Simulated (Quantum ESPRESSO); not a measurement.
## MnRh under changes of volume

One of the cells (14.103 Å³/atom); the others are scaled copies at fixed shape and fractional positions:

```
CELL_PARAMETERS angstrom
3.04400 0.00000 0.00000
0.00000 3.04400 0.00000
0.00000 0.00000 3.04400
ATOMIC_POSITIONS crystal
Rh 0.50000 0.50000 0.50000
Mn 0.00000 0.00000 0.00000
```

```yaml
Program: Quantum ESPRESSO 7.5
Functional: PBEsol
Potentials_or_basis: GBRV 1.5 PBEsol
Cutoff: 612 eV
Density_cutoff: 4898 eV
k_mesh: 9 × 9 × 9
Occupations: fermi-dirac, width 0.05 eV
Spin: collinear spin, ferromagnetic start
Starting_moments: "[0.6, 4.0] μB"
```

```tsv
volume (Å³/atom)	energy over the lowest point (meV/atom)	pressure (GPa)	moment (μB per cell)
13.257	0.00	1.5	4.03
13.539	1.11	-2.9	4.05
13.821	9.40	-6.7	4.07
14.103	?	?	?
14.385	43.98	-13.0	4.09
14.667	69.11	-15.7	4.10
14.949	98.64	-18.0	4.10
```

**Question.** What does the run at 14.103 Å³/atom give?

**Answer.** Energy over the lowest point 23.88 meV/atom; pressure -10.0 GPa; moment 4.08 μB per cell.

Worked out: A Birch-Murnaghan fit of order 3 (a polynomial in V^(-2/3)) to the other rows has its minimum at 13.35 Å³/atom with B0 = V·E''(V) = 205 GPa and B' = 4.5. It gives 23.88 meV/atom at 14.103 Å³/atom, against the run's 23.88, and -dE/dV = -9.9 GPa, against -10.0. A parabola through the other rows of the moment, of slope 0.0418 μB per Å³/atom there, gives 4.08 μB, against the run's 4.08.

Energies are extrapolated to zero smearing.

Cost: 7 timed runs behind this (PBEsol single point; inputs of 2 atoms) took 13 to 18 s of wall time each (median 15 s), on 2 MPI ranks of Intel Xeon Platinum 8375C (Ice Lake). Launch command: `OMP_NUM_THREADS=1 mpirun -n 2 pw.x -nk 2 -in pw.in > pw.out`. The hosts were shared with other jobs, which can slow a run.
